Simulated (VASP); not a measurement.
# AgO (F-43m) in VASP: notebook, part 2 of 3

VASP 6.6.1. Earlier steps stand in the parts before.

### 3 Relaxation of cell and atoms, PBE

Contents of INCAR:

```
SYSTEM = AgO
PREC = Accurate ; ENCUT = 600
EDIFF = 1E-6 ; ISMEAR = 0
SIGMA = 0.1 ; LREAL = .False.
LASPH = .True. ; NELM = 100
ALGO = Fast ; ISIF = 3
LWAVE = .False. ; LCHARG = .False.
GGA = PE ; IBRION = 2
NSW = 70 ; EDIFFG = -0.02
```

Contents of KPOINTS:

```
Automatic mesh
0
Gamma
  18 18 18
  0 0 0
```

Contents of POSCAR:

```
AgO
1.0
    0.0000000000      2.5231084557      2.5231084557
    2.5231084557      0.0000000000      2.5231084557
    2.5231084557      2.5231084557      0.0000000000
Ag O
1 1
Direct
    0.0000000000      0.0000000000      0.0000000000
    0.7500000000      0.7500000000      0.7500000000
```

Potentials or basis: VASP PAW PBE potentials, release 64 (Ag, O).

Started as:

```bash
$ cat potpaw_PBE.64/Ag/POTCAR potpaw_PBE.64/O/POTCAR > POTCAR
$ mpirun -np 1 vasp_std > vasp.out
```

OUTCAR:

```text
SYSTEM = AgO
   PREC = Accurate
   ENCUT = 600
   EDIFF = 1E-6
   ISMEAR = 0
   LREAL = .False.
   LASPH = .True.
   NELM = 100
   ISIF = 3
   GGA = PE
   IBRION = 2
   NSW = 70
   EDIFFG = -0.02

 ion  position               nearest neighbor table
   1  0.000  0.000  0.000-   2 2.19   2 2.19   2 2.19   2 2.19
   2  0.750  0.750  0.750-   1 2.19   1 2.19   1 2.19   1 2.19

  LATTYP: Found a face centered cubic cell.
 ALAT       =     5.0462169114

  Lattice vectors:

 A1 = (   0.0000000000,   2.5231084557,   2.5231084557)
 A2 = (   2.5231084557,   0.0000000000,   2.5231084557)
 A3 = (   2.5231084557,   2.5231084557,   0.0000000000)

Analysis of symmetry for initial positions (statically):
=====================================================================
 Subroutine PRICEL returns:
 Original cell was already a primitive cell.

 Routine SETGRP: Setting up the symmetry group for a
 face centered cubic supercell.

 Subroutine GETGRP returns: Found 24 space group operations
 (whereof 24 operations were pure point group operations)
 out of a pool of 48 trial point group operations.

The static configuration has the point symmetry T_d .

Analysis of symmetry for dynamics (positions and initial velocities):
=====================================================================
 Subroutine PRICEL returns:
 Original cell was already a primitive cell.

 Routine SETGRP: Setting up the symmetry group for a
 face centered cubic supercell.

 Subroutine GETGRP returns: Found 24 space group operations
 (whereof 24 operations were pure point group operations)
 out of a pool of 48 trial point group operations.

The dynamic configuration has the point symmetry T_d .

 Subroutine INISYM returns: Found 24 space group operations
 (whereof 24 operations are pure point group operations),
 and found     1 'primitive' translations

[... 126 lines left out ...]
 non-spin polarized calculation
 RMM-DIIS sequential band-by-band and
 Gauss-broadening in eV      SIGMA  =   0.10
  energy-cutoff  :      600.00
  volume of cell :       32.12
 maximum number of plane-waves:      1090
 NGX is ok and might be reduce to    30
   NGX = 15   NGY = 15   NGZ = 15

 number of electron      17.0000001 magnetization

 Free energy of the ion-electron system (eV)
  ---------------------------------------------------
  ext. energy  EPLUGINS =         0.00000000
  ---------------------------------------------------
  free energy    TOTEN  =        -7.29876556 eV

  energy without entropy =       -7.28574919  energy(sigma->0) =       -7.29225737

 E-fermi :   3.2362     XC(G=0): -10.2265

 val. band max:        3.2359173729   @ k =  -0.4444   0.0556   0.0000
 cond. band min:       3.2363113384   @ k =   0.1667   0.1111   0.0556
 fundamental gap:      0.0003939655
 Fermi energy:         3.2361819260

 k-point     1 :       0.0000    0.0000    0.0000
  band No.  band energies     occupation
      1     -14.2361      2.00000
      2      -1.7813      2.00000
      3      -1.7813      2.00000
      4      -1.7813      2.00000
      5       0.3967      2.00000
      6       0.3967      2.00000
      7       3.7380      0.00000
      8       3.9859      0.00000
      9       3.9859      0.00000
     10       3.9859      0.00000
     11      16.7589      0.00000
     12      16.7589      0.00000
[... 331 lines left out ...]
 k-point    24 :      -0.2222    0.0556    0.0000
  band No.  band energies     occupation
      1     -14.1090      2.00000
      2      -1.7369      2.00000
      3      -1.5965      2.00000
      4      -1.5645      2.00000
      5       0.3460      2.00000
      6       0.4292      2.00000
      7       2.4437      2.00000
      8       3.5432      0.00001
      9       3.7280      0.00000
     10       5.8600      0.00000
     11      13.2998      0.00000
     12      16.2499      0.00000

 [... further k-points ...]

------------------------ aborting loop because EDIFF is reached ----------------------------------------

  FORCE on cell =-STRESS in cart. coord.  units (eV):
  Direction    XX          YY          ZZ          XY          YZ          ZX
  --------------------------------------------------------------------------------------
  -------------------------------------------------------------------------------------
  Total       -0.0325107     -0.0325107     -0.0325107      0.0000000      0.0000000      0.0000000
  in kB       -1.6214321     -1.6214321     -1.6214321      0.0000000      0.0000000      0.0000000
  external PRESSURE =      -1.6214321 kB  Pullay stress =       0.0000000 kB

 VOLUME and BASIS-vectors are now :
 -----------------------------------------------------------------------------
  energy-cutoff  :      600.00
  volume of cell :       32.12
      direct lattice vectors                 reciprocal lattice vectors
     0.000000000  2.523108456  2.523108456    -0.198168255  0.198168255  0.198168255
     2.523108456  0.000000000  2.523108456     0.198168255 -0.198168255  0.198168255
     2.523108456  2.523108456  0.000000000     0.198168255  0.198168255 -0.198168255

 POSITION                                       TOTAL-FORCE (eV/Angst)
 -----------------------------------------------------------------------------------
      0.00000      0.00000      0.00000        -0.000000      0.000000     -0.000000
      3.78466      3.78466      3.78466         0.000000     -0.000000      0.000000
 -----------------------------------------------------------------------------------
    total drift:                                0.000000      0.000000      0.000000

  FREE ENERGIE OF THE ION-ELECTRON SYSTEM (eV)
  ---------------------------------------------------
  free  energy   TOTEN  =        -7.2987655567 eV

  energy  without entropy=       -7.2857491861  energy(sigma->0) =       -7.29225737

 reached required accuracy - stopping structural energy minimisation
```

OSZICAR:

```text
N       E                     dE             d eps       ncg     rms          rms(c)
DAV:   1     0.105659994306E+03    0.10566E+03   -0.94535E+03  4728   0.145E+03
DAV:   2    -0.481395286935E+01   -0.11047E+03   -0.10286E+03  5128   0.303E+02
DAV:   3    -0.937801773823E+01   -0.45641E+01   -0.44881E+01  5280   0.663E+01
DAV:   4    -0.940316507206E+01   -0.25147E-01   -0.25143E-01  5164   0.553E+00
DAV:   5    -0.940333404444E+01   -0.16897E-03   -0.16897E-03  5344   0.455E-01    0.119E+01
RMM:   6    -0.795117476036E+01    0.14522E+01   -0.88585E+00  4680   0.245E+01    0.127E+01
RMM:   7    -0.731745605780E+01    0.63372E+00   -0.10554E+00  4680   0.907E+00    0.525E+00
RMM:   8    -0.731026791406E+01    0.71881E-02   -0.20311E-01  4680   0.452E+00    0.120E+00
RMM:   9    -0.729984053720E+01    0.10427E-01   -0.88193E-03  4680   0.955E-01    0.319E-01
RMM:  10    -0.729879099836E+01    0.10495E-02   -0.80594E-03  4680   0.682E-01    0.887E-02
RMM:  11    -0.729888216622E+01   -0.91168E-04   -0.81131E-04  4680   0.226E-01    0.814E-02
RMM:  12    -0.729876231076E+01    0.11986E-03   -0.21749E-04  4680   0.111E-01    0.121E-02
RMM:  13    -0.729876932764E+01   -0.70169E-05   -0.55873E-05  4426   0.558E-02    0.148E-02
RMM:  14    -0.729876543529E+01    0.38923E-05   -0.74254E-06  4242   0.236E-02    0.324E-03
RMM:  15    -0.729876555670E+01   -0.12140E-06   -0.13724E-06  3060   0.105E-02
   1 F= -.72987656E+01 E0= -.72922574E+01  d E =-.729877E+01
```

CONTCAR:

```text
AgO
   1.00000000000000
     0.0000000000000000    2.5231084557000001    2.5231084557000001
     2.5231084557000001    0.0000000000000000    2.5231084557000001
     2.5231084557000001    2.5231084557000001    0.0000000000000000
  Ag              O
     1     1
Direct
     0.0000000000000000    0.0000000000000000    0.0000000000000000
     0.7500000000000000    0.7500000000000000    0.7500000000000000

  0.00000000E+00  0.00000000E+00  0.00000000E+00
  0.00000000E+00  0.00000000E+00  0.00000000E+00
```

Run time: 60 s. Hardware: 1 thread of AMD EPYC 9R45 (Zen 5), shared host; peak memory 0.21 GiB.

Results:

- Free energy: -7.2988 eV
- Pressure after relaxing: -0.2 GPa
- Band gap on the k mesh: none (metal or under the smearing width)

Final structure:
```
Ag O
1.0
     0.00000    2.52311    2.52311
     2.52311    0.00000    2.52311
     2.52311    2.52311    0.00000
Ag O
1 1
Direct
  0.00000 0.00000 0.00000
  0.75000 0.75000 0.75000
```

Caveat: the relaxation stopped at its first step, so nothing moved; an odd number of electrons without spin polarisation forces a metal; a magnetic or distorted state may lie lower.

(Part 2 of 3 ends here.)
